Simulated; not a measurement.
# Relaxation of YCuO2

Wanted: the geometry at rest of YCuO2 (a crystal from a database, its volume scaled a little), relaxing cell and atoms, and its electronic structure there.

A COD entry behind a cell of this session may itself be a prediction, so a difference from it is no test against experiment.

Program: an electronic-structure code. Level of theory: DFT, r2SCAN, with U = 3.55 eV and J = 0.99 eV on Cu d, collinear spin, plane waves, PAW. These are calculated values, not measurements.

## 1. The cell

Symmetry: P6_3/mmc, No. 194, hexagonal system. The conventional cell has a = 3.575 Å, b = 3.575 Å, c = 11.521 Å, α = 90.00°, β = 90.00°, γ = 120.00°. Y (site symmetry -3m) is surrounded by 6 O at 2.31 Å. O (site symmetry 3m) has 1 Cu at 1.84 Å and 3 Y at 2.31 Å as nearest neighbours. Cu (site symmetry -6m2) is surrounded by 2 O at 1.84 Å.

Structure file:

```
Y O Cu
1.0
     3.57533    0.00000    0.00000
    -1.78767    3.09632    0.00000
     0.00000    0.00000   11.52104
Y O Cu
2 4 2
Cartesian
  0.0000 0.0000 0.0000
  0.0000 0.0000 5.7605
  -0.0002 2.0643 1.0427
  1.7875 1.0320 6.8032
  -0.0002 2.0643 4.7179
  1.7877 1.0323 10.4784
  -0.0002 2.0643 2.8803
  1.7875 1.0320 8.6408
```

It starts from an earlier solution of the starting cell (checkpoint.read).

## 2. The walk to rest

Contents of input.yaml:

```yaml
crystal:
  lattice:
    - [3.57533183, 0.0, 0.0]
    - [-1.78766592, 3.09632405, 0.0]
    - [0.0, 0.0, 11.5210413]
  atoms:
    - { symbol: "Y", position: [0.0, 0.0, 0.0] }
    - { symbol: "Y", position: [0.0, 0.0, 0.5] }
    - { symbol: O, position: [0.3333, 0.6667, 0.0905] }
    - { symbol: O, position: [0.6666, 0.3333, 0.5905] }
    - { symbol: O, position: [0.3333, 0.6667, 0.4095] }
    - { symbol: O, position: [0.6667, 0.3334, 0.9095] }
    - { symbol: Cu, position: [0.3333, 0.6667, 0.25] }
    - { symbol: Cu, position: [0.6666, 0.3333, 0.75] }
kpoints:
  mp_grid: { grid: [8, 8, 2], shift: [0, 0, 0] }
magnetization:
  spin_polarized: true
scf:
  occupations: { method: gaussian, width: 0.0139 }
  lower_state_search: "off"
hamiltonian:
  pseudopotentials: { kind: paw }
  xc: r2scan
  hubbard:
    projectors: all-electron-ortho-atomic
    sites: [{ species: Cu, l: d, u: 3.55, j: 0.99 }]
basis:
  ecutwfc: 500
  fft_grid_basis: typed
relax:
  max_steps: 80
  cell: { p_target: 0.0 }
output:
  forces: true
  stress: true
  eigenvalues: true
  bader: true
  populations: true
  elf: true
  write_potential: true
  volumetric_format: npy
  dos:
    e_range: [-12, 8]
    de: 0.05
    projected: { site_lists: { Cu: [Cu], O: [O], "Y": ["Y"] } }
  write_density: true
checkpoint:
  read: saved_state
```

Command:

```bash
$ dft run input.yaml --threads 2 --pin off --max-ram 4096MiB --backend cpu --events-out ev --progress --plain --runs-dir out
```

Output (excerpt; [...] marks lines left out):

```text
Warning: RAYON_NUM_THREADS=2 ignored (pool sized by the plan → 2); use --threads N
Y: projections on atomic orbitals take those of the free atom [Ar 3d10] 4s2 4p6 4d1 5s2, of charge +0.00 (hamiltonian.pseudopotentials.projection_atoms); the dataset's partial waves leave at most 3.7e-6 of an orbital's norm unspanned inside its sphere
O: projections on atomic orbitals take those of the free atom [He] 2s2 2p4, of charge +0.00 (hamiltonian.pseudopotentials.projection_atoms); the dataset's partial waves leave at most 1.9e-8 of an orbital's norm unspanned inside its sphere
Cu: projections on atomic orbitals take those of the free atom [Ne] 3s2 3p6 3d10 4s1, of charge +0.00 (hamiltonian.pseudopotentials.projection_atoms); the dataset's partial waves leave at most 2.0e-6 of an orbital's norm unspanned inside its sphere
band count auto-derived: 52 (N_el = 84.0; filled up to band 42; 51 by the electrons, moments and atoms)
[...]
Pseudopotentials: kind: paw
Pseudopotential: Y, paw, valence charge 11, recommended cutoff 500 eV (meta_gga), Y.paw
Pseudopotential: O, paw, valence charge 6, recommended cutoff 500 eV (meta_gga), O.paw
Pseudopotential: Cu, paw, valence charge 19, recommended cutoff 500 eV (meta_gga), Cu.paw
Functional definition: r2SCAN
[...]
Crystal: 8 atoms, lattice volume = 127.542 Å³
Basis set: ecut = 500 eV, 3283 PW (Γ), exchange–correlation on 108×108×360 points (64 copies of the dense FFT grid, shifted against one another)
[...]
Space group: P1 (ITA 1), of the structure as read, at distance tolerance 5.0e-5 Å
k-points: 68 of 128 (time reversal used)
[...]
SCF iter   1: F=-23265.772842 eV  HF=-23265.560587 eV  |F-HF|=2.12e-1  |Δ(HF+E_count)|=         —  Δρ=3.38e-3 (↑3.38e-3 ↓3.38e-3)  dr2=3.68e-3  dr2_τ=7.75e-4  dr2_m=0.00e0  M=0.000 μB ∫|m|=0.000 μB  β_m=0.30  ethr=4.43e-6  ⟨swp⟩=3.0  Hψ=20947  notcnv=0
[...]
spin=Collinear: Resta preconditioning applied to the charge; magnetization (m = ρ↑ − ρ↓) channel mixes plain (no charge-response kernel on spin).
[...]
relax step   1: F+E_penalty+E_count = -23265.77857792 eV  Δ(F+E_penalty+E_count) = +0.000e0 eV  max|allowed force component| = 1.539e-1 eV/Å  Δτ_max = 0.0000 Å  P = -4.394 GPa  Ω = 127.542 Å³  (9 SCF iters, dr2 threshold 1.00e-7 eV, accepted)
[...]
relax step   2: F+E_penalty+E_count = -23265.82857989 eV  Δ(F+E_penalty+E_count) = -5.000e-2 eV  max|allowed force component| = 3.604e-1 eV/Å  Δτ_max = 0.0131 Å  P = +2.006 GPa  Ω = 120.827 Å³  energy of the carried Pulay correction = +3.819e-3 eV  (10 SCF iters, dr2 threshold 8.00e-7 eV, accepted)
[...]
relax step   3: F+E_penalty+E_count = -23265.83488596 eV  Δ(F+E_penalty+E_count) = -6.306e-3 eV  max|allowed force component| = 1.415e-1 eV/Å  Δτ_max = 0.0123 Å  P = +2.265 GPa  Ω = 120.824 Å³  energy of the carried Pulay correction = +3.821e-3 eV  (7 SCF iters, dr2 threshold 8.00e-7 eV, accepted)
[...]
spin=Collinear: Resta preconditioning applied to the charge; magnetization (m = ρ↑ − ρ↓) channel mixes plain (no charge-response kernel on spin).
SCF iter   2: F=-23265.848283 eV  HF=-23265.850629 eV  |F-HF|=2.35e-3  |Δ(HF+E_count)|=   2.04e-2  Δρ=5.70e-4 (↑5.70e-4 ↓5.70e-4)  dr2=2.30e-3  dr2_τ=1.57e-5  dr2_m=0.00e0  M=0.000 μB ∫|m|=0.000 μB  β_m=0.32  ethr=1.23e-5  ⟨swp⟩=2.8  Hψ=6609  notcnv=0
```

[end of part 1 of 2]

Run time: the run behind this (8 atoms in its input) took 11 min of wall time on 2 threads of Arm Neoverse N1, with a peak memory of 1.4 GiB. The host was shared with other jobs. The program was a development build.
